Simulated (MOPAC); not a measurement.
## AgI: one setting at a time in MOPAC

Simulated with MOPAC 23.2.5. This is a test of settings. The cell began as a measured structure and was relaxed with r2SCAN in plane waves (unnamed code). All runs are without spin polarisation.

Space group F-43m (No. 216), cubic; a = 6.577 Å in the conventional setting, 35.57 Å³ an atom. Around Ag lie 4 I at 2.85 Å; around I lie 4 Ag at 2.85 Å.

The base run uses PM7 on a cluster of 64 atoms.

```
PM7 1SCF GRADIENTS AUX(PRECISION=6) THREADS=1
crystal as a cluster of 2x2x2 conventional cells

Ag 9.865898 1 0.000000 1 -9.865898 1
I 11.510215 1 1.644316 1 -8.221582 1
Ag 3.288633 1 0.000000 1 -9.865898 1
I 4.932949 1 1.644316 1 -8.221582 1
Ag 6.577266 1 3.288633 1 -9.865898 1
I 8.221582 1 4.932949 1 -8.221582 1
Ag 9.865898 1 6.577266 1 -9.865898 1
I 11.510215 1 8.221582 1 -8.221582 1
Ag 6.577266 1 0.000000 1 -6.577266 1
I 8.221582 1 1.644316 1 -4.932949 1
Ag 9.865898 1 3.288633 1 -6.577266 1
I 11.510215 1 4.932949 1 -4.932949 1
Ag 9.865898 1 0.000000 1 -3.288633 1
I 11.510215 1 1.644316 1 -1.644316 1
Ag 0.000000 1 3.288633 1 -9.865898 1
I 1.644316 1 4.932949 1 -8.221582 1
Ag 3.288633 1 6.577266 1 -9.865898 1
I 4.932949 1 8.221582 1 -8.221582 1
Ag 6.577266 1 9.865898 1 -9.865898 1
I 8.221582 1 11.510215 1 -8.221582 1
Ag 0.000000 1 0.000000 1 -6.577266 1
I 1.644316 1 1.644316 1 -4.932949 1
[... 28 lines left out ...]
Ag 0.000000 1 0.000000 1 0.000000 1
I 1.644316 1 1.644316 1 -11.510215 1
Ag 3.288633 1 3.288633 1 0.000000 1
I 4.932949 1 4.932949 1 -11.510215 1
Ag 6.577266 1 6.577266 1 0.000000 1
I 8.221582 1 8.221582 1 -11.510215 1
Ag 9.865898 1 9.865898 1 0.000000 1
I 11.510215 1 11.510215 1 -11.510215 1
Ag 0.000000 1 9.865898 1 -3.288633 1
I 1.644316 1 11.510215 1 -1.644316 1
Ag 0.000000 1 6.577266 1 0.000000 1
I 1.644316 1 8.221582 1 -11.510215 1
Ag 3.288633 1 9.865898 1 0.000000 1
I 4.932949 1 11.510215 1 -11.510215 1
Tv 13.154531 1 0.000000 1 0.000000 1
Tv 0.000000 1 0.000000 1 -13.154531 1
Tv 0.000000 1 13.154531 1 0.000000 1
```

Command: `mopac run.mop`. It took 20 s on 1 thread of Arm Neoverse V1, on a shared host, peak memory 0.1 GiB.

It converged with a gap of 8.77 eV. MOPAC's gap is a Hartree-Fock orbital gap, usually far wider than a measured one, and its energy is the heat of formation.

Each further run moved one setting: method (Hamiltonian); CUTOFP (reach of the lattice sums in Å); cluster (size of the cluster in conventional cells). Changes are from the base run, which isn't itself converged in every setting; energies of another Hamiltonian, functional, basis or charge aren't compared.

```
                          setting  how it ended  gap change (eV)  energy change (meV/atom)  time (s)
                 method = PM6-ORG       refused                –                         –      0.05
                      CUTOFP = 10     converged             0.00                       0.4        14
                     method = PM3       refused                –                         –      0.05
                     method = AM1       refused                –                         –      0.05
   method = PM8 (poor on purpose)       refused                –                         –      0.05
cluster = 1x1x1 (poor on purpose)       refused                –                         –      0.05
```

With method = PM6-ORG nothing was computed: the Hamiltonian has no parameters for an element here. CUTOFP = 10 changes nothing that matters here. With method = PM3 nothing was computed: the Hamiltonian has no parameters for an element here. With method = AM1 nothing was computed: the Hamiltonian has no parameters for an element here. With method = PM8 nothing was computed: the Hamiltonian has no parameters for an element here. With cluster = 1x1x1 nothing was computed: the program refuses so small a cluster.

The end of the log, shortened, for method = PM6-ORG:

```
    T2 =     0.0000000      0.0000000    -13.1545310
    T3 =     0.0000000     13.1545310      0.0000000
          CARTESIAN COORDINATES
    NO.       ATOM           X           Y           Z
          DATA ARE NOT AVAILABLE FOR ELEMENT NO. 47
          Parameters for some elements are missing
           Empirical Formula: Ag32 I32  =    64 atoms
 *     Error and normal termination messages reported in this calculation     *
 * Parameters for some elements are missing                                   *
 * JOB ENDED NORMALLY                                                         *
 TOTAL JOB TIME:             0.01 SECONDS
 == MOPAC DONE ==
```

No spin-orbit coupling is included; it can move band edges with weight on the heavy atoms by tenths of an eV.
